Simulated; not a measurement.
# SiO2: stress in a strained cell

Aim: deform SiO2 (equal xy, yz and zx engineering shear strains of +3 %) and compute stress, forces and field gradients with LAPW, PAW and all-electron datasets made for the crystal.

Program: an electronic-structure code. Level of theory: DFT PBEsol, scalar-relativistic. These are calculated values, not measurements.

### Step 1. The starting structure

Symmetry: P4_2/mnm, No. 136, tetragonal system. Conventional cell: a = 4.180 Å, b = 4.180 Å, c = 2.668 Å, α = 90.00°, β = 90.00°, γ = 90.00°. Si (site symmetry mmm) is surrounded by 6 O at 1.76 to 1.81 Å. O (site symmetry m2m) has 3 Si at 1.76 to 1.81 Å as nearest neighbours.

As a file:

```cif
data_structure
_symmetry_space_group_name_H-M 'P4_2/mnm'
_symmetry_Int_Tables_number 136
_cell_length_a 4.1801
_cell_length_b 4.1801
_cell_length_c 2.6678
_cell_angle_alpha 90.000
_cell_angle_beta 90.000
_cell_angle_gamma 90.000
_cell_volume 46.62
loop_
_atom_site_label
_atom_site_type_symbol
_atom_site_symmetry_multiplicity
_atom_site_Wyckoff_symbol
_atom_site_fract_x
_atom_site_fract_y
_atom_site_fract_z
_atom_site_occupancy
Si1 Si 2 a 0.00000 0.00000 0.00000 1
O1 O 4 f 0.30670 0.30670 0.00000 1
```

The file gives the conventional cell by its symmetry; the runs use the cell typed in the input.

Atoms are numbered in the order of the input: Si1, Si2, O3, O4, O5, O6.

### Step 2. After the deformation

Space group P4_2/mnm before, C2/m after.

### Step 3. LAPW, all electrons

File input.yaml:

```yaml
crystal:
  lattice:
    - [4.1801, 0.0627015, 0.0627015]
    - [0.0627015, 4.1801, 0.0627015]
    - [0.040017, 0.040017, 2.6678]
  atoms:
    - { symbol: Si, position: [0.0, 0.0, 0.0] }
    - { symbol: Si, position: [0.5, 0.5, 0.5] }
    - { symbol: O, position: [0.3067, 0.3067, 0.0] }
    - { symbol: O, position: [0.1933, 0.8067, 0.5] }
    - { symbol: O, position: [0.6933, 0.6933, 0.0] }
    - { symbol: O, position: [0.8067, 0.1933, 0.5] }
kpoints:
  mp_grid: { grid: [6, 6, 9] }
  band_path:
    path:
      - [0.0, 0.0, 0.0]
      - [0.4857550193, -0.4857550193, 0.0]
      - [-0.4857550193, -0.5142449807, 0.0]
      - [-0.5, -0.5, 0.0]
      - [0.0, 0.0, 0.0]
      - [-0.5, -0.5, -0.5]
      - [-0.4634349639, -0.5365650361, -0.5]
      - [0.4634349639, -0.4634349639, -0.5]
      - [0.0, 0.0, -0.5]
    npoints: 5
scf:
  occupations: { method: fermi_dirac, width: 0.03 }
hamiltonian:
  xc: pbesol
  pseudopotentials: { kind: all_electron, lapw: { basis_error: 0.001 } }
output:
  forces: true
  stress: true
  eigenvalues: true
```

The run is started by

```
> dft run input.yaml --threads 2 --pin off --max-ram 8192MiB --backend cpu --events-out ev --progress --plain --runs-dir out
```

The program printed (excerpt; [...] marks lines left out):

```text
LAPW: plane waves up to 11.164 Å⁻¹, error target 1.0e-3 eV per atom; small_component_spin mean_spin; O in spheres of 0.841 Å, 8 of its electrons in bands, Dirac shells []; Si in spheres of 0.889 Å, 12 of its electrons in bands, Dirac shells []
[...]
Pseudopotentials: kind: all_electron
Pseudopotential: Si, LAPW, valence charge 12, Koelling and Harmon's equation, gaussian nucleus
Pseudopotential: O, LAPW, valence charge 8, Koelling and Harmon's equation, gaussian nucleus
Functional definition: PBEsol
[...]
Crystal: 6 atoms, lattice volume = 46.584 Å³
Basis set: ecut = 474.8360590596771 eV, 1093 PW (Γ), exchange–correlation at level 2
Bands: 34, of which v1, the nominal top of the filled ones, is band 28 counted from 1 (27 counted from 0)
Symmetry: 4 space group operations
Space group: C2/m (ITA 12), of the structure as read, at distance tolerance 3.6e-5 Å
k-points: 97 of 324
[...]
SCF iter   1: F=—  HF=-23933.890572 eV  |F-HF|=—  |Δ(HF+E_count)|=         —  Δρ=1.48e-1  dr2=8.17e0  ethr=1.46e-2  ⟨swp⟩=2.0  Hψ=22840  notcnv=0
[...]
the basis was enlarged: its passes take 307.8 KiB over the memory plan, 2 of 2 planned eigensolver slots
[...]
SCF iter   8: F=-23929.455308 eV  HF=-23929.455308 eV  |F-HF|=1.18e-8  |Δ(HF+E_count)|=   1.43e-7  Δρ=1.18e-5  dr2=6.38e-8  ethr=9.63e-10  ⟨swp⟩=3.0  Hψ=10536  notcnv=0
[...]
NSCF: frozen V_eff on 41 k-points
SCF converged after 8 iterations
Free energy (F): -23929.455308 eV
[...]
E sigma→0 (E₀):  -23929.455308 eV
Fermi energy:    14.377521 eV
[...]
--- Forces (eV/Å), atoms counted from 1 ---
  atom   1  Si     0.00000000    -0.00000000     0.00000000
  atom   2  Si     0.00000000     0.00000000     0.00000000
  atom   3  O     -0.10309458    -0.10309458     0.17803880
  atom   4  O      0.19734253    -0.19734253    -0.00000000
  atom   5  O      0.10309458     0.10309458    -0.17803880
  atom   6  O     -0.19734253     0.19734253     0.00000000
[...]
--- Stress (GPa, compression-positive) ---
        4.708433      -9.194052      -7.367745
       -9.194052       4.708433      -7.367745
       -7.367745      -7.367745       5.100369
  P = ⅓ Tr σ = 4.8391 GPa (48.391 kbar)
--- Band table (eV; the first three rows and the last of 97) ---
[...]
```

Run time: 52 s. Hardware: 2 threads of Arm Neoverse V2, shared host; peak memory 0.83 GiB.

Result: pressure 4.84 GPa; gap 5.51 eV, direct at Γ; largest force 0.279 eV/Å.

### Step 4. PAW with frozen cores

File input.yaml:

```yaml
crystal:
  lattice:
    - [4.1801, 0.0627015, 0.0627015]
    - [0.0627015, 4.1801, 0.0627015]
    - [0.040017, 0.040017, 2.6678]
  atoms:
    - { symbol: Si, position: [0.0, 0.0, 0.0] }
    - { symbol: Si, position: [0.5, 0.5, 0.5] }
    - { symbol: O, position: [0.3067, 0.3067, 0.0] }
    - { symbol: O, position: [0.1933, 0.8067, 0.5] }
    - { symbol: O, position: [0.6933, 0.6933, 0.0] }
    - { symbol: O, position: [0.8067, 0.1933, 0.5] }
kpoints:
  mp_grid: { grid: [6, 6, 9] }
scf:
  occupations: { method: fermi_dirac, width: 0.03 }
hamiltonian:
  xc: pbesol
  pseudopotentials: { kind: paw }
output:
  forces: true
  stress: true
  eigenvalues: true
  efg: { contact_densities: true }
```

The run is started by

```
> dft run input.yaml --threads 2 --pin off --max-ram 8192MiB --backend cpu --events-out ev --progress --plain --runs-dir out
```

The program printed:

```text
Engine: dft
Pseudopotentials: kind: paw
Pseudopotential: Si, paw, valence charge 4, recommended cutoff 420 eV (normal)
Pseudopotential: O, paw, valence charge 6, recommended cutoff 420 eV (normal)
Functional definition: PBEsol
  exchange = pbesol_x
  correlation = pbesol_c
Crystal: 6 atoms, lattice volume = 46.584 Å³
Basis set: ecut = 420 eV, 919 PW (Γ), exchange–correlation on 60×60×36 points (8 copies of the dense FFT grid, shifted against one another)
Bands: 22, of which v1, the nominal top of the filled ones, is band 16 counted from 1 (15 counted from 0)
Symmetry: 4 space group operations
Space group: C2/m (ITA 12), of the structure as read, at distance tolerance 3.6e-5 Å
k-points: 97 of 324
Non-local potential: Si, projectors of the file, l = 0: 2, l = 1: 2, l = 2: 2
Non-local potential: O, projectors of the file, l = 0: 2, l = 1: 2, l = 2: 1
PAW form: soft (Blöchl's): semilocal exchange-correlation on the pseudo side does not see the compensation charge
PAW frozen core: Si, regenerated for the run's functional, and the local potential with it (the file was generated under x = pbe(κ = 0.804, μ = 0.2195149727645171), c = pbe(β = 0.06672455060314922))
PAW frozen core: O, regenerated for the run's functional, and the local potential with it (the file was generated under x = pbe(κ = 0.804, μ = 0.2195149727645171), c = pbe(β = 0.06672455060314922))
PAW one-centre angular grid: Si, 110 points (default); XC on 64 Gauss nodes
PAW one-centre angular grid: O, 110 points (default); XC on 64 Gauss nodes
Initial density: superposition of atomic densities (neutral atoms: chi_scale 0, normalization atom), corrected by the library's trained network
Initial wavefunctions: pseudopotential atomic-orbital guess
Functional: x = pbesol(κ = 0.804, μ = 0.12345679012345678), c = pbesol(β = 0.046)
SCF iter   1: F=—  HF=-3492.727435 eV  |F-HF|=—  |Δ(HF+E_count)|=         —  Δρ=1.42e-2  dr2=6.44e-2  ethr=1.77e-3  ⟨swp⟩=6.2  Hψ=11928  notcnv=0  defer=2
preconditioner: auto → none  [insulator: Δε(μ)=5.383 eV  Ē_g=18.592 eV  σ=0.030 eV  W_gap=1.00  n_scr=10 (ndim 8)  ℏωp=30.8 eV  f_vac=0.000  D(μ)=0.00/eV (n_scr^D=0)  ε∞_Penn≈3.7]
SCF iter   2: F=—  HF=-3492.708137 eV  |F-HF|=—  |Δ(HF+E_count)|=   1.93e-2  Δρ=4.18e-3  dr2=4.20e-3  ethr=2.01e-4  ⟨swp⟩=2.3  Hψ=4619  notcnv=0  defer=162
SCF iter   3: F=—  HF=-3492.706781 eV  |F-HF|=—  |Δ(HF+E_count)|=   1.36e-3  Δρ=1.19e-3  dr2=2.06e-4  ethr=1.31e-5  ⟨swp⟩=2.0  Hψ=3524  notcnv=0  defer=65
automatic band count: iteration 3 solves 21 bands in place of 22: the levels show a gap, and the empty bands left out lie too high to hold charge; the band table lists the bands solved (type scf.n_extra_bands for more)
SCF iter   4: F=—  HF=-3492.706803 eV  |F-HF|=—  |Δ(HF+E_count)|=   2.17e-5  Δρ=4.08e-4  dr2=5.82e-5  ethr=6.45e-7  ⟨swp⟩=2.6  Hψ=3393  notcnv=0  defer=65
SCF iter   5: F=—  HF=-3492.706722 eV  |F-HF|=—  |Δ(HF+E_count)|=   8.13e-5  Δρ=6.69e-5  dr2=7.03e-7  ethr=1.82e-7  ⟨swp⟩=2.1  Hψ=2994  notcnv=0  defer=65
SCF iter   6: F=-3492.706722 eV  HF=-3492.706722 eV  |F-HF|=4.05e-8  |Δ(HF+E_count)|=   1.22e-7  Δρ=1.38e-5  dr2=7.23e-8  ethr=3.13e-10  ⟨swp⟩=8.4  Hψ=10307  notcnv=0
SCF 1 converged in 6 iterations: F = -3492.706722 eV  dr2 = 7.23e-8
SCF converged after 6 iterations
Free energy (F): -3492.706722 eV
Harris-Foulkes:  -3492.706722 eV  (|F-HF|=4.05e-8)
Internal energy: -3492.706722 eV  (E = F + TS)
E sigma→0 (E₀):  -3492.706722 eV
Fermi energy:    13.251534 eV
--- Per-component energies (eV) ---
  E_band       = 63.078640
  E_kinetic    = 813.098404
  E_local      = -1216.304786  (includes V_loc(G=0)·N_el)
  E_nonlocal   = 238.343786
  E_hartree    = 429.106202
  E_xc         = -407.839949
  E_vxc        = -477.619417  (∫ρ·V_xc dr)
  E_paw        = -1611.293889  (= ΣΔE_a)
  E_vpaw       = -152.666798  (= ΣTr[D̂ρ^β])
  E_aug_tail   = 0.010138  (compensation charges beyond the density's cutoff)
  E_ewald      = -1738.030902
  E_core_change = 0.204273  (= ΣΔE_core)
  E_smearing   = -0.000000  (= −TS)
  E_closure    = 0.000000  (closes the sum)
  Σ components = -3492.706722   (vs F -3492.706722, Δ=0.00e0)
--- Forces (eV/Å), atoms counted from 1 ---
  atom   1  Si     0.00000000     0.00000000     0.00000000
  atom   2  Si     0.00000000     0.00000000    -0.00000000
  atom   3  O     -0.10668927    -0.10668927     0.18174162
  atom   4  O      0.20246554    -0.20246554    -0.00000000
  atom   5  O      0.10668927     0.10668927    -0.18174162
  atom   6  O     -0.20246554     0.20246554     0.00000000
  max |Σ_I F_I| component: 5.55e-17 eV/Å
--- Stress (GPa, compression-positive) ---
        4.733978      -9.213483      -7.380230
       -9.213483       4.733978      -7.380230
       -7.380229      -7.380229       5.132304
  P = ⅓ Tr σ = 4.8668 GPa (48.668 kbar)
--- PAW observables at the nuclei: V_zz in 10²¹ V/m², potentials from the cell's mean, atoms counted from 1 ---
  atom   1  Si V_zz =    +2.778163   η = 0.4935   by run symmetry: allowed
            electrostatic potential = -1360.912629 V   contact ρ = 12750.406346 e/Å³
  atom   2  Si V_zz =    -2.685881   η = 0.1075   by run symmetry: allowed
            electrostatic potential = -1361.127599 V   contact ρ = 12750.435617 e/Å³
  atom   3  O  V_zz =   -10.935493   η = 0.2327   by run symmetry: allowed
            electrostatic potential = -625.944234 V   contact ρ = 2140.503347 e/Å³
  atom   4  O  V_zz =   -10.702111   η = 0.0535   by run symmetry: allowed
            electrostatic potential = -625.740757 V   contact ρ = 2140.333581 e/Å³
  atom   5  O  V_zz =   -10.935493   η = 0.2327   by run symmetry: allowed
            electrostatic potential = -625.944234 V   contact ρ = 2140.503347 e/Å³
  atom   6  O  V_zz =   -10.702111   η = 0.0535   by run symmetry: allowed
            electrostatic potential = -625.740757 V   contact ρ = 2140.333581 e/Å³
--- Band table (eV; the first three rows and the last of 97) ---
  k-point 0: bands = ["-12.0806", "-8.5661", "-8.1618", "-8.1544", "-0.3933", "3.9126", "4.1149", "4.1551", "5.0601", "5.3499", "7.0828", "7.5804", "7.9556", "9.5570", "9.7025", "10.5038", "15.9988", "17.0726", "18.7905", "18.8076", "21.4391"]
  k-point 1: bands = ["-11.9151", "-8.4813", "-8.1392", "-8.0704", "-0.3334", "4.0424", "4.2435", "4.3408", "4.6023", "5.1193", "6.5241", "7.0156", "7.3767", "9.4230", "9.5924", "10.3539", "16.6178", "17.9544", "19.4578", "19.5380", "20.8863"]
  k-point 2: bands = ["-11.4356", "-8.2548", "-8.1393", "-7.8482", "-0.1997", "3.7072", "4.2918", "4.5105", "4.6077", "4.8749", "5.3152", "5.7908", "6.3244", "9.0059", "9.2364", "9.8795", "17.7389", "19.8143", "20.2993", "21.2081", "21.2491"]
  k-point 96: bands = ["-9.3365", "-8.7615", "-7.9853", "-7.6226", "-0.2970", "-0.2024", "2.2290", "2.4302", "5.8567", "5.8770", "5.9268", "6.1150", "8.5054", "8.6838", "8.9510", "9.1348", "17.4899", "17.9132", "21.0770", "21.5095", "22.0877"]
```

It took 3.3 s on 2 threads of Arm Neoverse V2, shared host; peak memory 0.37 GiB.

Result: pressure 4.87 GPa; gap on the k mesh 5.49 eV; largest force 0.286 eV/Å; Vzz Si1 2.78 (η = 0.49), Si2 -2.69 (η = 0.11), O3 -10.94 (η = 0.23), O4 -10.70 (η = 0.05) (10²¹ V/m²).

[end of part 1 of 2]
